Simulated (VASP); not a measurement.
# SiO2 (Quartz) (P3_121) in VASP: notebook, part 2 of 2

VASP 6.6.1. The steps go on from the part before.

## (3) Relaxation of cell and atoms, PBE

This run uses another cell than the first one, of 12.93 Å³/atom, 1.028 times its volume.

INCAR reads:

```
SYSTEM = SiO2
PREC     = Accurate       ! precision mode
ENCUT    = 300            ! plane-wave cutoff, eV
EDIFF    = 1E-7           ! SCF threshold, eV
ISMEAR   = 0              ! smearing method
SIGMA    = 0.03           ! smearing width, eV
LREAL    = .False.        ! projectors in reciprocal space
LASPH    = .True.         ! aspherical terms in the spheres
NELM     = 80             ! most SCF steps
ALGO     = Normal         ! electronic algorithm
ISIF     = 3              ! what is computed and relaxed
LWAVE    = .False.        ! write WAVECAR
LCHARG   = .False.        ! write CHGCAR
GGA      = PE             ! functional
IBRION   = 2              ! ionic algorithm
NSW      = 90             ! ionic steps
EDIFFG   = -0.005         ! ionic threshold
```

KPOINTS reads:

```
regular mesh
0
Gamma
  3 3 3
  0 0 0
```

POSCAR reads:

```
SiO2                                    
1.0
    4.9597315658      0.0000000000     -0.0000000000
   -2.4798657829      4.2952535319     -0.0000000000
    0.0000000000     -0.0000000000      5.4620989549
  Si              O             
     3     6
Direct
     0.5307707162391768    0.0000000000000000    0.3333333332999970
     1.0000000000000000    0.5307707162391768    0.6666666667000030
     0.4692292837608231    0.4692292837608231    0.0000000000000000
     0.1447353266913539    0.4128340627093230    0.8814052227104864
     0.5871659372906775    0.7319012639820313    0.2147385560104835
     0.2680987360179686    0.8552646733086460    0.5480718894104893
     0.4128340627093227    0.1447353266913542    0.1185947772895136
     0.7319012639820309    0.5871659372906769    0.7852614439895166
     0.8552646733086464    0.2680987360179689    0.4519281105895105
```

Potentials or basis: VASP PAW PBE potentials, release 64 (Si, O_s).

Started as:

```
$ cat potpaw_PBE.64/Si/POTCAR potpaw_PBE.64/O_s/POTCAR > POTCAR
$ mpirun -np 4 vasp_std > vasp.out
```

OUTCAR:

```text
SYSTEM = SiO2
   PREC = Accurate
   ENCUT = 300
   EDIFF = 1E-7
   ISMEAR = 0
   LREAL = .False.
   LASPH = .True.
   NELM = 80
   ISIF = 3
   GGA = PE
   IBRION = 2
   NSW = 90
   EDIFFG = -0.005

 ion  position               nearest neighbor table
   1  0.531  0.000  0.333-   5 1.62   9 1.62   7 1.63   6 1.63   3 3.09   3 3.09   2 3.09   2 3.09

   2  0.000  0.531  0.667-   6 1.62   8 1.62   4 1.63   9 1.63   3 3.09   3 3.09   1 3.09   1 3.09

   3  0.469  0.469  0.000-   7 1.62   4 1.62   5 1.63   8 1.63   1 3.09   1 3.09   2 3.09   2 3.09

   4  0.145  0.413  0.881-   3 1.62   2 1.63
   5  0.587  0.732  0.215-   1 1.62   3 1.63
   6  0.268  0.855  0.548-   2 1.62   1 1.63
   7  0.413  0.145  0.119-   3 1.62   1 1.63
   8  0.732  0.587  0.785-   2 1.62   3 1.63
   9  0.855  0.268  0.452-   1 1.62   2 1.63

  LATTYP: Found a hexagonal cell.
 ALAT       =     4.9597315658
 C/A-ratio  =     1.1012892296

  Lattice vectors:

 A1 = (   4.9597315658,   0.0000000000,   0.0000000000)
 A2 = (  -2.4798657829,   4.2952535319,   0.0000000000)
 A3 = (   0.0000000000,   0.0000000000,   5.4620989549)

Analysis of symmetry for initial positions (statically):
=====================================================================
 Subroutine PRICEL returns:
 Original cell was already a primitive cell.

 Routine SETGRP: Setting up the symmetry group for a
 hexagonal supercell.

 Subroutine GETGRP returns: Found  6 space group operations
 (whereof  2 operations were pure point group operations)
 out of a pool of 24 trial point group operations.

The static configuration has the point symmetry C_2 .
 The point group associated with its full space group is D_3 .

Analysis of symmetry for dynamics (positions and initial velocities):
=====================================================================
 Subroutine PRICEL returns:
 Original cell was already a primitive cell.

 Routine SETGRP: Setting up the symmetry group for a
 hexagonal supercell.

 Subroutine GETGRP returns: Found  6 space group operations
 (whereof  2 operations were pure point group operations)
 out of a pool of 24 trial point group operations.

The dynamic configuration has the point symmetry C_2 .
 The point group associated with its full space group is D_3 .

 Subroutine INISYM returns: Found  6 space group operations
 (whereof  2 operations are pure point group operations),
 and found     1 'primitive' translations

----------------------------------------------------------------------------------------

                                     Primitive cell

  volume of cell :     116.3608

  direct lattice vectors                    reciprocal lattice vectors
     4.959731566  0.000000000  0.000000000     0.201623815  0.116407564  0.000000000
    -2.479865783  4.295253532  0.000000000     0.000000000  0.232815128  0.000000000
     0.000000000  0.000000000  5.462098955     0.000000000  0.000000000  0.183079803

  length of vectors
     4.959731566  4.959731566  5.462098955     0.232815128  0.232815128  0.183079803

  position of ions in fractional coordinates (direct lattice)
     0.530770716  0.000000000  0.333333333
     0.000000000  0.530770716  0.666666667
     0.469229284  0.469229284  0.000000000
     0.144735327  0.412834063  0.881405223
     0.587165937  0.731901264  0.214738556
     0.268098736  0.855264673  0.548071889
     0.412834063  0.144735327  0.118594777
[... 48 lines left out ...]
  0.000000  0.333333  0.333333      6.000000
  0.333333  0.333333  0.333333      4.000000
   k-points           NKPTS =      7   k-points in BZ     NKDIM =      7   number of bands    NBANDS=     32
   number of dos      NEDOS =    301   number of ions     NIONS =      9
   total plane-waves  NPLWV =  25088
   dimension x,y,z NGX =    28 NGY =   28 NGZ =   32
   dimension x,y,z NGXF=    56 NGYF=   56 NGZF=   64
   ions per type =               3   6
   NGX,Y,Z   is equivalent  to a cutoff of   9.39,  9.39,  9.74 a.u.
   NGXF,Y,Z  is equivalent  to a cutoff of  18.77, 18.77, 19.48 a.u.
 SYSTEM =  SiO2
   PREC   = accura    normal or accurate (medium, high low for compatibility)
   ISTART =      0    job   : 0-new  1-cont  2-samecut
   ICHARG =      2    charge: 1-file 2-atom 10-const
   ISPIN  =      1    spin polarized calculation?
   LNONCOLLINEAR =      F non collinear calculations
   LSORBIT =      F    spin-orbit coupling
   LASPH  =      T    aspherical Exc in radial PAW
   ENCUT  =  300.0 eV  22.05 Ry    4.70 a.u.   7.00  7.00  7.71*2*pi/ulx,y,z
   NELM   =     80;   NELMIN=  2; NELMDL= -5     # of ELM steps
   EDIFF  = 0.1E-06   stopping-criterion for ELM
   LREAL  =      F    real-space projection
   EDIFFG = -.5E-02   stopping-criterion for IOM
   NSW    =     90    number of steps for IOM
   IBRION =      2    ionic relax: 0-MD 1-quasi-New 2-CG
   NFREE  =      1    steps in history (QN), initial steepest desc. (CG)
   ISIF   =      3    stress and relaxation
   ISYM   =      2    0-nonsym 1-usesym 2-fastsym
   POTIM  = 0.5000    time-step for ionic-motion
   TEBEG  =    0.0;   TEEND  =   0.0 temperature during run
   PSTRESS=    0.0 pullay stress
   NELECT =      48.0000    total number of electrons
   NUPDOWN=      -1.0000    fix difference up-down
   EMIN   =  10.00;   EMAX   =-10.00  energy-range for DOS
   EFERMI =   0.00;   METHOD = LEGACY
   ISMEAR =     0;   SIGMA  =   0.03  broadening in eV -4-tet -1-fermi 0-gaus
   EFERMI_NEDOS =   21; number of points for ismear=-14 and -15
   IALGO  =     38    algorithm
   IMIX   =      4    mixing-type and parameters
     AMIX     =   0.40;   BMIX     =  1.00
     AMIX_MAG =   1.60;   BMIX_MAG =  1.00
  volume/ion in A,a.u.               =      12.93        87.25
  Fermi-wavevector in a.u.,A,eV,Ry     =   1.218671  2.302954 20.206808  1.485158
  Thomas-Fermi vector in A             =   2.353949
   LORBIT       =      0    0 simple, 1 ext, 2 COOP (PROOUT), +10 PAW based schemes
   GGA     = PE    functional components
   LHFCALC =     F    Hartree Fock is set to
   AEXX    =    0.0000 exact exchange contribution
   IVDW    =     0    specifies the selected vdW correction
   LEPSILON=     F    determine dielectric tensor
   LRPA    =     F    only Hartree local field effects (RPA)
 conjugate gradient relaxation of ions
 non-spin polarized calculation
 Gauss-broadening in eV      SIGMA  =   0.03
  energy-cutoff  :      300.00
  volume of cell :      116.36
 maximum number of plane-waves:      1389
 NGX is ok and might be reduce to    28
   NGX = 13   NGY = 13   NGZ = 15

--------------------------------------- Ionic step        1  -------------------------------------------

 number of electron      48.0000048 magnetization

 Free energy of the ion-electron system (eV)
  ---------------------------------------------------
  ext. energy  EPLUGINS =         0.00000000
  ---------------------------------------------------
  free energy    TOTEN  =       -70.76930655 eV

  energy without entropy =      -70.76930655  energy(sigma->0) =      -70.76930655

------------------------ aborting loop because EDIFF is reached ----------------------------------------

  FORCE on cell =-STRESS in cart. coord.  units (eV):
  Direction    XX          YY          ZZ          XY          YZ          ZX
  --------------------------------------------------------------------------------------
  -------------------------------------------------------------------------------------
  Total        0.2497836      0.2497836      0.3099596      0.0000000      0.0000000      0.0000000
  in kB        3.4392838      3.4392838      4.2678501      0.0000000      0.0000000      0.0000000
  external PRESSURE =       3.7154726 kB  Pullay stress =       0.0000000 kB
[... 110 lines left out ...]
  FREE ENERGIE OF THE ION-ELECTRON SYSTEM (eV)
  ---------------------------------------------------
  free  energy   TOTEN  =       -70.7695591988 eV

  energy  without entropy=      -70.7695591988  energy(sigma->0) =      -70.76955920

[... ionic steps 4 to 12 ...]

--------------------------------------- Ionic step       13  -------------------------------------------

 number of electron      48.0000038 magnetization

------------------------ aborting loop because EDIFF is reached ----------------------------------------
[... 81 lines left out ...]
--------------------------------------- Ionic step       15  -------------------------------------------

 number of electron      48.0000037 magnetization

 Free energy of the ion-electron system (eV)
  ---------------------------------------------------
  ext. energy  EPLUGINS =         0.00000000
  ---------------------------------------------------
  free energy    TOTEN  =       -70.77024162 eV

  energy without entropy =      -70.77024162  energy(sigma->0) =      -70.77024162

 E-fermi :   1.2826     XC(G=0):  -9.0573

 val. band max:        1.1297133822   @ k =   0.3333   0.3333   0.0000
 cond. band min:       6.8607820799   @ k =   0.0000   0.0000   0.0000
 fundamental gap:      5.7310686977
 Fermi energy:         1.2825966318

 k-point     1 :       0.0000    0.0000    0.0000
  band No.  band energies     occupation
      1     -18.1716      2.00000
      2     -16.7074      2.00000
      3     -16.7074      2.00000
      4     -16.0857      2.00000
      5     -16.0527      2.00000
      6     -16.0527      2.00000
[... 270 lines left out ...]
  FREE ENERGIE OF THE ION-ELECTRON SYSTEM (eV)
  ---------------------------------------------------
  free  energy   TOTEN  =       -70.7702416172 eV

  energy  without entropy=      -70.7702416172  energy(sigma->0) =      -70.77024162

 reached required accuracy - stopping structural energy minimisation
```

It took 26 s on 4 MPI ranks of Intel Xeon 6975P-C (Granite Rapids), shared host; peak memory 0.11 GiB.

The run converged, but some of its settings lie outside the range that counts as converged, so its numbers aren't taken as properties of the crystal.

Results:

```
Free energy                            : -70.7702 eV
Relaxed volume                         : 13.02 Å³/atom
Relaxed cell                           : a = 4.970 Å, b = 4.970 Å, c = 5.477 Å, α = 90.00°, β = 90.00°, γ = 120.00°
Space group after relaxing (to 0.05 Å) : P3_121 (No. 152)
Energy gained by relaxing              : 0.1 meV/atom
Ionic steps                            : 15
Largest force after relaxing           : 0.004 eV/Å
Band gap on the k mesh                 : 5.73 eV, indirect (least direct gap 6.04 eV)
```

Caveat: the k mesh is coarse (spacing up to 0.49 Å⁻¹), so the values aren't converged; the cutoff is under 1.25 times the usual one of these potentials, so pressure, stress and relaxed cells hold a basis-set (Pulay) error; an odd mesh through Γ misses points on the zone boundary, where band edges often lie.

## (4) Relaxation of cell and atoms, LDA

INCAR reads:

```
  ALGO = Normal
  EDIFF = 1E-6
  EDIFFG = -0.01
  ENCUT = 600
  IBRION = 2
  ISIF = 3
  ISMEAR = 0
  KPAR = 4
  LASPH = T
  LCHARG = F
  LREAL = F
  LWAVE = F
  NELM = 80
  NSW = 90
  PREC = Accurate
  SIGMA = 0.03
```

KPOINTS reads:

```
k-points
0
Gamma
  6 6 5
```

POSCAR reads:

```
SiO2
1.0
    4.9158000000      0.0000000000      0.0000000000
   -2.4579000000      4.2572076799      0.0000000000
    0.0000000000      0.0000000000      5.4091000000
Si O
3 6
Direct
    0.5303000000      0.0000000000      0.3333333333
    0.0000000000      0.5303000000      0.6666666667
    0.4697000000      0.4697000000      0.0000000000
    0.1462000000      0.4142000000      0.8810000000
    0.5858000000      0.7320000000      0.2143333333
    0.2680000000      0.8538000000      0.5476666667
    0.4142000000      0.1462000000      0.1190000000
    0.7320000000      0.5858000000      0.7856666667
    0.8538000000      0.2680000000      0.4523333333
```

Potentials or basis: VASP PAW LDA potentials, release 64 (Si, O).

Started as:

```
$ cat potpaw_LDA.64/Si/POTCAR potpaw_LDA.64/O/POTCAR > POTCAR
$ mpirun -np 4 vasp_std > vasp.out
```

It took 6.1 min on 4 MPI ranks of Intel Xeon Platinum 8259CL at 2.50GHz (Skylake/Cascade Lake), shared host; peak memory 0.26 GiB.

It converged, with:

```
Free energy                            : -77.9430 eV
Relaxed volume                         : 12.20 Å³/atom
Relaxed cell                           : a = 4.862 Å, b = 4.862 Å, c = 5.365 Å, α = 90.00°, β = 90.00°, γ = 120.00°
Space group after relaxing (to 0.05 Å) : P3_121 (No. 152)
Energy gained by relaxing              : 1.4 meV/atom
Ionic steps                            : 28
Pressure after relaxing                : 0.1 GPa
Largest force after relaxing           : 0.008 eV/Å
Band gap on the k mesh                 : 5.83 eV, indirect (least direct gap 6.12 eV)
```

Forces on the atoms (eV/Å):
```
Si   0.002  0.000  0.000
Si  -0.001  0.002  0.000
Si  -0.001 -0.002  0.000
O   -0.007 -0.003  0.001
O    0.006 -0.005  0.001
O    0.001  0.008  0.001
O    0.001 -0.008 -0.001
O   -0.007  0.003 -0.001
O    0.006  0.005 -0.001
```

The path:
| step | energy change (eV) | largest force (eV/Å) | pressure (GPa) | volume (Å³) |
| --- | --- | --- | --- | --- |
| 1 | 0.0000 | 0.0674 | -0.07 | 113.20 |
| 2 | -0.0012 | 0.0465 | -0.23 | 113.10 |
| 3 | -0.0022 | 0.0675 | -0.56 | 112.89 |
| 4 | -0.0027 | 0.0538 | -0.43 | 112.75 |
| 5 | -0.0033 | 0.0653 | -0.09 | 112.37 |
| 6 | -0.0036 | 0.0463 | 0.01 | 112.29 |
| 7 | -0.0039 | 0.0803 | 0.28 | 112.06 |
| 8 | -0.0041 | 0.0782 | 0.28 | 112.03 |
| 9 | -0.0047 | 0.0723 | 0.30 | 111.94 |
| 10 | -0.0058 | 0.0631 | 0.34 | 111.77 |
| 11 | -0.0075 | 0.0545 | 0.40 | 111.43 |
| 12 | -0.0095 | 0.0817 | 0.52 | 110.75 |
| 13 | -0.0106 | 0.0414 | -0.09 | 110.84 |
| 14 | -0.0107 | 0.0500 | -0.24 | 110.87 |
| 15 | -0.0111 | 0.0238 | -0.28 | 110.77 |
| 16 | -0.0116 | 0.0655 | -0.39 | 110.50 |
| 17 | -0.0119 | 0.0568 | -0.33 | 110.41 |
| 18 | -0.0123 | 0.0338 | -0.15 | 110.14 |
| 19 | -0.0119 | 0.0750 | 0.19 | 109.59 |
| 20 | -0.0124 | 0.0218 | -0.07 | 109.99 |
| 21 | -0.0124 | 0.0193 | -0.05 | 109.96 |
| 22 | -0.0124 | 0.0205 | -0.05 | 109.98 |
| 23 | -0.0124 | 0.0214 | -0.03 | 109.96 |
| 24 | -0.0124 | 0.0249 | 0.05 | 109.90 |
| 25 | -0.0124 | 0.0317 | 0.22 | 109.78 |
| 26 | -0.0125 | 0.0277 | 0.13 | 109.84 |
| 27 | -0.0125 | 0.0212 | 0.12 | 109.84 |
| 28 | -0.0126 | 0.0080 | 0.07 | 109.84 |

Final structure:
```
CELL_PARAMETERS angstrom
4.86227 0.00000 0.00000
-2.43114 4.21085 0.00000
0.00000 0.00000 5.36488
ATOMIC_POSITIONS crystal
Si 0.53606 0.00000 0.33333
Si 0.00000 0.53606 0.66667
Si 0.46394 0.46394 0.00000
O 0.13375 0.41104 0.88859
O 0.58896 0.72272 0.22192
O 0.27728 0.86625 0.55525
O 0.41104 0.13375 0.11141
O 0.72272 0.58896 0.77808
O 0.86625 0.27728 0.44475
```

Levels at points of the mesh, in eV from the valence-band top:
| k point | band 21 | band 22 | band 23 | band 24 | band 25 | band 26 | band 27 | band 28 |
| --- | --- | --- | --- | --- | --- | --- | --- | --- |
| (0.00, 0.00, 0.00) | -1.05 | -0.86 | -0.29 | -0.29 | 5.83 | 9.03 | 9.03 | 9.71 |
| (0.50, 0.00, 0.00) | -1.02 | -0.73 | -0.28 | -0.05 | 8.16 | 8.86 | 9.41 | 9.44 |

Caveat: an odd mesh through Γ misses points on the zone boundary, where band edges often lie.
